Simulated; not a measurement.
BaNb2V2O11 (R-3m) from a database of computed structures, relaxed with r2SCAN. The symmetry is R-3m (No. 166, trigonal); conventional cell a = 5.556 Å, c = 28.254 Å, 15.74 Å³ an atom. Ba has 12 O at 2.82–3.21 Å; Nb has 6 O at 1.90–2.05 Å; V has 4 O at 1.64–1.73 Å; O has 2 Nb at 1.90 Å; O has 1 V at 1.73 Å and 1 Nb at 2.05 Å and 1 Ba at 2.82 Å; O has 1 V at 1.64 Å and 3 Ba at 3.21 Å.

```cif
data_structure
_symmetry_space_group_name_H-M 'R-3m:H'
_symmetry_Int_Tables_number 166
_cell_length_a 5.5558
_cell_length_b 5.5558
_cell_length_c 28.2543
_cell_angle_alpha 90.000
_cell_angle_beta 90.000
_cell_angle_gamma 120.000
_cell_volume 755.28
loop_
_atom_site_label
_atom_site_type_symbol
_atom_site_symmetry_multiplicity
_atom_site_Wyckoff_symbol
_atom_site_fract_x
_atom_site_fract_y
_atom_site_fract_z
_atom_site_occupancy
Ba1 Ba 3 a 0.00000 0.00000 0.00000 1
Nb1 Nb 6 c 0.00000 0.00000 0.86937 1
V1 V 6 c 0.66667 0.33333 0.93512 1
O1 O 9 d 0.66667 0.83333 0.83333 1
O2 O 18 h 0.83841 0.67682 0.91687 1
O3 O 6 c 0.66667 0.33333 0.99320 1
```

3 runs of the program on this cell differ in the functional (and in the settings that go with it). Levels are in eV from each run's valence top; v1 is the last filled band, c1 the first empty one.

Run A, mean stress -2.4 GPa (compression positive):
```tsv
point	v4	v3	v2	v1	c1	c2
Γ	-0.24	-0.21	-0.21	0.00	4.33	4.33
H₂	-0.73	-0.69	-0.54	-0.46	5.13	5.22
L	-0.87	-0.69	-0.48	-0.21	4.59	5.67
S₀	-0.73	-0.65	-0.57	-0.46	5.15	5.20
F	-0.83	-0.75	-0.75	-0.14	4.61	5.64
T	-0.31	-0.31	-0.24	0.00	4.42	4.42
```

Run B, mean stress 0.0 GPa (compression positive):
```tsv
point	v4	v3	v2	v1	c1	c2
Γ	-0.22	-0.19	-0.19	0.00	2.62	2.62
H₂	-0.67	-0.63	-0.49	-0.42	3.35	3.42
L	-0.82	-0.63	-0.42	-0.20	2.87	3.83
S₀	-0.66	-0.59	-0.52	-0.43	3.37	3.41
F	-0.76	-0.69	-0.68	-0.12	2.90	3.76
T	-0.29	-0.29	-0.22	0.00	2.71	2.71
```

Run C, mean stress -2.4 GPa (compression positive):
```tsv
point	v4	v3	v2	v1	c1	c2
Γ	-0.24	-0.21	-0.21	0.00	3.58	3.58
H₂	-0.73	-0.68	-0.54	-0.45	4.36	4.45
L	-0.87	-0.69	-0.47	-0.21	3.84	4.90
S₀	-0.73	-0.65	-0.57	-0.46	4.38	4.44
F	-0.82	-0.75	-0.74	-0.14	3.86	4.87
T	-0.31	-0.31	-0.25	0.00	3.67	3.67
```

Question: Match the runs to r2SCAN, HSE06, PBE0.

Answer: A is PBE0, B is r2SCAN, C is HSE06. In order of the gap: r2SCAN 2.62, HSE06 3.58, PBE0 4.33 eV. The stress vanishes for r2SCAN, which relaxed the cell.

The values are computed, spin-unpolarised, and not measurements.

The runs are scalar-relativistic, without spin-orbit coupling.

The program warns that its thresholds are loose for a hybrid's stress.

Wall time of the runs with 16 atoms in the input: PBE band structure, 36 s; r2SCAN single point, 36 s; r2SCAN relaxation, 83 s; PBE relaxation, 2.3 min; PBE0 single point, 5.3 min; HSE06 single point, 5.7 min. They ran on one NVIDIA H100 GPU, with 2 threads of AMD EPYC 7R13 (Zen 3). This isn't a like-for-like benchmark. The hosts were shared with other jobs. The program was a development build.
